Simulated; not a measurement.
# Ni: the effect of functional

The system is Ni.

```
Ni
1.0
    -1.39288    1.39288    1.39288
     1.39288   -1.39288    1.39288
     1.39288    1.39288   -1.39288
Ni
1
Cartesian
  0.0000 0.0000 0.0000
```

This isn't the form of Ni at room conditions, which is fcc.

The cell isn't the ideal one: volume scaled by 1.02.

Alike in all runs:

```yaml
Program: an electronic-structure code
Task: single point
Potentials_or_basis: all-electron LAPW, scalar-relativistic
Cutoff: 334 eV (chosen from the basis error)
Basis_error_allowed: 0.001 eV/atom
k_mesh: 13 × 13 × 13
Occupations: fermi-dirac, width 0.05 eV
Spin: collinear spin, ferromagnetic start
Starting_moments: "[1.0] μB"
```

```tsv
functional	pressure (GPa)	moment (μB)
LDA	-13.9	0.57
PBEsol	-6.4	0.60
r2SCAN	?	?
```

Q: What does the run with functional r2SCAN give?

A: Pressure -4.4 GPa; moment 0.65 μB.

Run times: 3 timed runs behind this took 5.7 to 15 s of wall time each, on 2 threads of Arm Neoverse V1 or Arm Neoverse V2. The hosts were shared, so the times are rough. The program was a development build.
